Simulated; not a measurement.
A first try at a cleavage or sliding curve of MgB₂, space group P6/mmm, using the program's Python interface.

The cells in order, each with its output:

In [1]:
```python
import dft
import numpy as np
```

In [2]:
```python
VECTORS = np.array([
    [3.085, 0.0, 0.0],
    [-1.5425, 2.67168837, 0.0],
    [0.0, 0.0, 3.523],
])
SITES = [
    ("Mg", [0.0, 0.0, 0.0]),
    ("B", [1 / 3, 2 / 3, 0.5]),
    ("B", [2 / 3, 1 / 3, 0.5]),
]
```

In [3]:
```python
def make_crystal(cell):
    crystal = dft.Crystal(lattice=dft.Lattice.of(cell))
    for symbol, position in SITES:
        crystal = crystal.atom(symbol, position)
    return crystal
```

In [4]:
```python
block = make_crystal(VECTORS).supercell(1, 1, 2).resolved()
cell0 = np.array(block.lattice.vectors)
xyz = np.array([site.position for site in block.sites]) @ cell0
normal = np.cross(cell0[0], cell0[1])
area = np.linalg.norm(normal)
normal *= np.sign(normal @ cell0[2]) / area
# the atoms stay where they are; only the third vector changes
energies = []
for amount in [0, 1.0, 2.0, 3.0, 5.0]:
    cell = cell0.copy()
    cell[2] += amount * normal
    moved = dft.Crystal(lattice=dft.Lattice.of(cell))
    for site, fraction in zip(block.sites, xyz @ np.linalg.inv(cell)):
        moved = moved.atom(site.symbol, fraction)
    model = (
        moved.calculation()
        .functional("PBEsol")
        .basis(35 * dft.Ry)
        .occupations("fermi_dirac", width=0.15)
        .kpoints(6, 6, 3)
    )
    energies.append(model.run(threads=1, backend="cpu").report()["free_energy_ev"])
    print(f"gap {amount:4.2f} A: {(energies[-1] - energies[0]) / area * 16.02177:8.4f} J/m^2")
```
```text
Traceback (most recent call last):
  File "<cell 4>", line 22, in <module>
    energies.append(model.run(threads=1, backend="cpu").report()["free_energy_ev"])
                    ~~~~~~~~~~~~~~~~~~~~~~~~~~~~~~~~~~~~~~~~~~^^
TypeError: 'dict' object is not callable
```

Find the fault and give the corrected session.

The fault: report is a dict, not a method. The change:

```diff
--- before
+++ after
@@
     )
-    energies.append(model.run(threads=1, backend="cpu").report()["free_energy_ev"])
+    energies.append(model.run(threads=1, backend="cpu").report["free_energy_ev"])
     print(f"gap {amount:4.2f} A: {(energies[-1] - energies[0]) / area * 16.02177:8.4f} J/m^2")
```

The cells in order, each with its output:

(earlier cells as before)

In [4]:
```python
block = make_crystal(VECTORS).supercell(1, 1, 2).resolved()
cell0 = np.array(block.lattice.vectors)
xyz = np.array([site.position for site in block.sites]) @ cell0
normal = np.cross(cell0[0], cell0[1])
area = np.linalg.norm(normal)
normal *= np.sign(normal @ cell0[2]) / area
# the atoms stay where they are; only the third vector changes
energies = []
for amount in [0, 1.0, 2.0, 3.0, 5.0]:
    cell = cell0.copy()
    cell[2] += amount * normal
    moved = dft.Crystal(lattice=dft.Lattice.of(cell))
    for site, fraction in zip(block.sites, xyz @ np.linalg.inv(cell)):
        moved = moved.atom(site.symbol, fraction)
    model = (
        moved.calculation()
        .functional("PBEsol")
        .basis(35 * dft.Ry)
        .occupations("fermi_dirac", width=0.15)
        .kpoints(6, 6, 3)
    )
    energies.append(model.run(threads=1, backend="cpu").report["free_energy_ev"])
    print(f"gap {amount:4.2f} A: {(energies[-1] - energies[0]) / area * 16.02177:8.4f} J/m^2")
```
```text
gap 0.00 A:   0.0000 J/m^2
gap 1.00 A:   2.4006 J/m^2
gap 2.00 A:   3.9059 J/m^2
gap 3.00 A:   4.3072 J/m^2
gap 5.00 A:   4.4181 J/m^2
```

The structure is a deposited one; some such entries were measured under pressure or heat, so a shift against it needn't be the functional's error alone. Levels are Kohn-Sham eigenvalues on this mesh. The atoms are held rigidly, so these energies lie above those of relaxed faces or faults. Hardware and time: 7.8 s on 1 thread of Arm Neoverse V2, on a shared host, peak memory 0.38 GiB.

(Lines on the test bed's own set-up are left out of the output.)
